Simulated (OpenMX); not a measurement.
# Pd (Fm-3m) in OpenMX: equation of state, part 2 of 2

OpenMX 3.8.5.

## (6) Single point, PBE, 13.87 Å³/atom (volume scaled by 0.94)

Input file Pd.dat:

```
System.CurrrentDirectory             ./
System.Name                          Pd
DATA.PATH                            ./DFT_DATA13
level.of.stdout                      1
level.of.fileout                     0
Species.Number                       1
<Definition.of.Atomic.Species
  Pd  Pd7.0-s3p2d2           Pd_PBE13
Definition.of.Atomic.Species>

Atoms.Number                         1
Atoms.SpeciesAndCoordinates.Unit     FRAC
<Atoms.SpeciesAndCoordinates
    1  Pd    0.0000000000    0.0000000000    0.0000000000   8.000  8.000
Atoms.SpeciesAndCoordinates>

Atoms.UnitVectors.Unit               Ang
<Atoms.UnitVectors
     0.0000000000    1.9067643606    1.9067643606
     1.9067643606    0.0000000000    1.9067643606
     1.9067643606    1.9067643606    0.0000000000
Atoms.UnitVectors>

scf.XcType                           GGA-PBE
scf.SpinPolarization                 off
scf.ElectronicTemperature            580.226
scf.maxIter                          100
scf.EigenvalueSolver                 band
scf.Kgrid                            13 13 13
scf.Mixing.Type                      rmm-diisk
scf.Init.Mixing.Weight               0.05
scf.Min.Mixing.Weight                0.001
scf.Max.Mixing.Weight                0.3
scf.Mixing.History                   25
scf.Mixing.StartPulay                8
scf.criterion                        1.0e-8
MD.Type                              nomd
scf.Ngrid                            25 25 25
scf.energycutoff                     350.0
```

Potentials or basis: OpenMX 2013 PBE set, Pd7.0-s3p2d2, fixed grid of 25 × 25 × 25 points.

Run with:

```bash
$ openmx Pd.dat -nt 1 > Pd.std
```

Pd.out:

```text
Required cutoff energy (Ryd) for 3D-grids = 356.3275
      Used cutoff energy (Ryd) for 3D-grids = 356.3275, 356.3275, 356.3275
  Num. of grids of a-, b-, and c-axes = 25, 25, 25

  Num.Grid1.    25
  Num.Grid2.    25
  Num.Grid3.    25

  Cell_Volume =     93.565895983969 (Bohr^3)
  GridVol     =      0.005988217343 (Bohr^3)
  Cell vectors (bohr) of the grid cell (gtv)
    gtv_a =  0.000000000000,  0.144130486653,  0.144130486653
    gtv_b =  0.144130486653,  0.000000000000,  0.144130486653
    gtv_c =  0.144130486653,  0.144130486653,  0.000000000000
    |gtv_a| =  0.203831288976
    |gtv_b| =  0.203831288976
    |gtv_c| =  0.203831288976

***********************************************************

***********************************************************
                  SCF history at MD= 1
***********************************************************

   SCF=   1  NormRD=  1.000000000000  Uele= -14.893855858261
   SCF=   2  NormRD=  0.610089069581  Uele= -14.949902303211
   SCF=   3  NormRD=  0.501669289067  Uele= -15.024565733779
   SCF=   4  NormRD=  0.250904854053  Uele= -15.211628339405
   SCF=   5  NormRD=  0.131997510250  Uele= -15.309226119226
   SCF=   6  NormRD=  0.087067925409  Uele= -15.339275548466
   SCF=   7  NormRD=  0.060166049661  Uele= -15.349533225953
   SCF=   8  NormRD=  0.041755380139  Uele= -15.353722118130
   SCF=   9  NormRD=  0.002676873247  Uele= -15.357716785837
   SCF=  10  NormRD=  0.000297074290  Uele= -15.359719995489
   SCF=  11  NormRD=  0.000005157729  Uele= -15.359625896687
   SCF=  12  NormRD=  0.000001829939  Uele= -15.359629609271
   SCF=  13  NormRD=  0.000000416009  Uele= -15.359629446710
   SCF=  14  NormRD=  0.000000047827  Uele= -15.359629192052
   SCF=  15  NormRD=  0.000000001110  Uele= -15.359629159764
   SCF=  16  NormRD=  0.000000000143  Uele= -15.359629159110

***********************************************************
        Total energy (Hartree) at MD = 1
***********************************************************

  Uele.        -15.359629159110

  Ukin.         42.604373700554
  UH0.       -1797.511707909837
  UH1.           0.004366162711
  Una.         -34.717479522983
  Unl.          -8.008668389657
  Uxc0.         -7.584715701989
  Uxc1.         -7.584715701989
  Ucore.      1714.119204321530
  Uhub.          0.000000000000
  Ucs.           0.000000000000
  Uzs.           0.000000000000
  Uzo.           0.000000000000
  Uef.           0.000000000000
  UvdW           0.000000000000
  Utot.        -98.679343041659

  Note:
[... 19 lines left out ...]
  (see also PRB 72, 045121(2005) for the energy contributions)

  Chemical potential (Hartree)      -0.204798399702

***********************************************************
           Eigenvalues (Hartree) of SCF KS-eq.
***********************************************************

   Chemical Potential (Hatree) =  -0.20479839970209
   Number of States            =  16.00000000000001
   Eigenvalues
              Up-spin           Down-spin

   kloop=0
   k1=  -0.46154 k2=  -0.46154 k3=  -0.46154

    1   -2.04999247590284  -2.04999247590284
    2   -2.03463964026115  -2.03463964026115
    3   -2.03463962568804  -2.03463962568804
    4   -0.42034539238653  -0.42034539238653
    5   -0.32329981968297  -0.32329981968297
    6   -0.32329975930811  -0.32329975930811
    7   -0.20892668685933  -0.20892668685933
    8   -0.20892647751171  -0.20892647751171
    9   -0.18185782187727  -0.18185782187727
   10    0.01750289528121   0.01750289528121
   11    0.09658375229513   0.09658375229513
   12    0.80644184686423   0.80644184686423
   13    0.80644349395034   0.80644349395034
   14    1.17729867947742   1.17729867947742
   15    1.74607096771101   1.74607096771101
   [... 4 higher levels ...]

   kloop=1
   k1=  -0.46154 k2=  -0.46154 k3=  -0.38461

    1   -2.04950741094217  -2.04950741094217
    2   -2.03531220340113  -2.03531220340113
    3   -2.03510798901841  -2.03510798901841
    4   -0.41380360581145  -0.41380360581145
    5   -0.32717034514980  -0.32717034514980
    6   -0.31664545789884  -0.31664545789884
    7   -0.25301597408960  -0.25301597408960
    8   -0.20731552960136  -0.20731552960136
    9   -0.15462760953950  -0.15462760953950
   10    0.07458518505593   0.07458518505593
   11    0.12117738063102   0.12117738063102
   12    0.73870410929224   0.73870410929224
   13    0.76567200920606   0.76567200920606
   14    1.21822302311613   1.21822302311613
   15    1.41702447079649   1.41702447079649
   [... 4 higher levels ...]

   [... 1096 further k-points ...]

   kloop=1098
   k1=   0.00000 k2=  -0.00000 k3=   0.00000

    1   -2.03311080318360  -2.03311080318360
    2   -2.03300508938941  -2.03300508938941
    3   -2.03300507919944  -2.03300507919944
    4   -0.48623601563127  -0.48623601563127
    5   -0.32123617035513  -0.32123617035513
    6   -0.32059436839672  -0.32059436839672
    7   -0.32059429547226  -0.32059429547226
    8   -0.25510259489967  -0.25510259489967
    9   -0.25510252737224  -0.25510252737224
   10    0.42254376650936   0.42254376650936
   11    1.02828105086146   1.02828105086146
   12    1.02828106392578   1.02828106392578
   13    1.02858540521614   1.02858540521614
   14    1.53371015252358   1.53371015252358
   15    1.68783857417356   1.68783857417356
   [... 4 higher levels ...]

***********************************************************
                   Mulliken populations
***********************************************************

  Total spin moment (muB)   0.000000000

                    Up spin      Down spin     Sum           Diff
      1   Pd      8.000000000  8.000000000  16.000000000   0.000000000

 Sum of MulP: up   =     8.00000 down          =     8.00000
              total=    16.00000 ideal(neutral)=    16.00000

  Decomposed Mulliken populations

    1   Pd          Up spin      Down spin     Sum           Diff
            multiple
  s           0    0.284701519  0.284701519   0.569403038   0.000000000
   sum over m      0.284701519  0.284701519   0.569403038   0.000000000
  s           1   -0.016615379 -0.016615379  -0.033230758   0.000000000
   sum over m     -0.016615379 -0.016615379  -0.033230758   0.000000000
  s           2    0.002591809  0.002591809   0.005183618   0.000000000
   sum over m      0.002591809  0.002591809   0.005183618   0.000000000
   sum over m+mul  0.270677949  0.270677949   0.541355898   0.000000000
  px          0    0.995969631  0.995969631   1.991939262   0.000000000
  py          0    0.995969630  0.995969630   1.991939260   0.000000000
  pz          0    0.995969634  0.995969634   1.991939269   0.000000000
   sum over m      2.987908895  2.987908895   5.975817790   0.000000000
  px          1    0.095616428  0.095616428   0.191232856   0.000000000
  py          1    0.095616171  0.095616171   0.191232342   0.000000000
  pz          1    0.095616174  0.095616174   0.191232348   0.000000000
   sum over m      0.286848773  0.286848773   0.573697546   0.000000000
   sum over m+mul  3.274757668  3.274757668   6.549515336   0.000000000
  d3z^2-r^2   0    0.934144513  0.934144513   1.868289025   0.000000000
  dx^2-y^2    0    0.934144909  0.934144909   1.868289818   0.000000000
  dxy         0    0.880504747  0.880504747   1.761009494   0.000000000
  dxz         0    0.880505037  0.880505037   1.761010073   0.000000000
  dyz         0    0.880505387  0.880505387   1.761010773   0.000000000
   sum over m      4.509804592  4.509804592   9.019609183   0.000000000
  d3z^2-r^2   1   -0.005556883 -0.005556883  -0.011113767   0.000000000
  dx^2-y^2    1   -0.005556899 -0.005556899  -0.011113797   0.000000000
  dxy         1   -0.014708798 -0.014708798  -0.029417596   0.000000000
  dxz         1   -0.014708810 -0.014708810  -0.029417620   0.000000000
  dyz         1   -0.014708819 -0.014708819  -0.029417637   0.000000000
   sum over m     -0.055240208 -0.055240208  -0.110480417   0.000000000
   sum over m+mul  4.454564383  4.454564383   8.909128766   0.000000000

***********************************************************
       xyz-coordinates (Ang) and forces (Hartree/Bohr)
***********************************************************

<coordinates.forces
  1
    1    Pd     0.00000   0.00000   0.00000   0.000000000000  0.000000000000 -0.000000000000
coordinates.forces>

***********************************************************
       Fractional coordinates of the final structure
***********************************************************

     1     Pd     0.00000000000000   0.00000000000000   0.00000000000000
```

What came out:

* Free energy: -2685.2181 eV
* Band gap on the k mesh: none (metal or under the smearing width)

Caveat: the basis of atomic orbitals isn't converged, which shifts pressures, moduli and gaps.

## (7) Single point, PBE, 15.64 Å³/atom (volume scaled by 1.06)

Pd.dat: that of step 6 with these lines changed.

```diff
@@ -18,5 +18,5 @@
 <Atoms.UnitVectors
-     0.0000000000    1.9067643606    1.9067643606
-     1.9067643606    0.0000000000    1.9067643606
-     1.9067643606    1.9067643606    0.0000000000
+     0.0000000000    1.9846763588    1.9846763588
+     1.9846763588    0.0000000000    1.9846763588
+     1.9846763588    1.9846763588    0.0000000000
 Atoms.UnitVectors>
```

Run with:

```bash
$ openmx Pd.dat -nt 1 > Pd.std
```

Results (log left out):

```
Free energy            : -2685.3650 eV
Band gap on the k mesh : none (metal or under the smearing width)
```

Caveat: the basis of atomic orbitals isn't converged, which shifts pressures, moduli and gaps.

## (8) Equation of state, PBE

Potentials or basis: OpenMX 2013 PBE set, Pd7.0-s3p2d2, fixed grid of 25 × 25 × 25 points.

This step only gathers the single runs of the series.

Results:

| Item | Value |
| --- | --- |
| Equilibrium volume | 15.72 Å³/atom (rough: see the caveat) |
| Bulk modulus | 165 GPa (rough) |

Energy against volume, from the lowest point:
```
volume (Å³/atom)  energy (meV/atom)
          13.865             146.90
          14.160              99.41
          14.455              62.36
          14.750              34.76
          15.045              16.15
          15.340               5.00
          15.635               0.00
```

Caveat: the minimum lies near or beyond the end of the volumes run; volumes in these bases differ from converged ones by about 1 %, for some elements by several; the basis of atomic orbitals isn't converged, which shifts pressures, moduli and gaps.
